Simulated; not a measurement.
TlCrTe2:

```xyz
4
Lattice="4.1098 0.0000 0.0000 -2.0549 3.5592 0.0000 0.0000 0.0000 7.9489" Properties=species:S:1:pos:R:3 pbc="T T T"
Tl    0.0000    0.0000    0.0000
Te    0.0000    2.3728    2.5174
Te    2.0549    1.1864    5.4315
Cr    0.0000    0.0000    3.9744
```

The cell comes from a database or a generator and needn't be the stable form of this composition.

Base run:

- Program: an electronic-structure code
- Functional: PBE
- Potentials or basis: built-in PAW
- Cutoff: 420 eV (not typed: the program's choice for these potentials)
- k mesh: 6 × 6 × 3
- Occupations: fermi-dirac, width 0.05 eV
- Spin: collinear spin, ferromagnetic start
- Starting moments: [0.0, 0.0, 0.0, 1.5] μB
- Fixed moment: 1.5 μB

Its results: pressure -2.6 GPa; site moments Tl -0.08; Te -0.18; Cr +2.12 μB; largest force 0.472 eV/Å.

Question: After a change of settings the same cell gave: pressure 0.0 GPa; site moments Tl -0.02; Te -0.12; Cr +3.09 μB; largest force 0.159 eV/Å. Which change was it?
A. fixed moment from 1.5 μB to 4.5 μB; moments at the start from [0.0, 0.0, 0.0, 1.5] to [0.0, 0.0, 0.0, 4.5]
B. fixed moment from 1.5 μB to 6 μB; moments at the start from [0.0, 0.0, 0.0, 1.5] to [0.0, 0.0, 0.0, 6.0]
C. fixed moment from 1.5 μB to 0.8 μB; moments at the start from [0.0, 0.0, 0.0, 1.5] to [0.0, 0.0, 0.0, 0.8]
D. fixed moment from 1.5 μB to 3 μB; moments at the start from [0.0, 0.0, 0.0, 1.5] to [0.0, 0.0, 0.0, 3.0]

Answer: D.

Caveats: the total moment is fixed, so each spin has its own Fermi level; a cell with one magnetic atom can't hold antiferromagnetic order, which such compounds often take; the thresholds are loose for stress.

Time and hardware: 7 timed runs behind this (PBE single point; inputs of 4 atoms) took 6.8 to 11 s of wall time each (median 8.5 s), on 2 threads of Arm Neoverse V1. Launch command: `dft run input.yaml --threads 2 --pin off --max-ram 5632MiB --backend cpu --events-out ev --progress --plain --runs-dir out`. The hosts were shared, and the program was a development build.
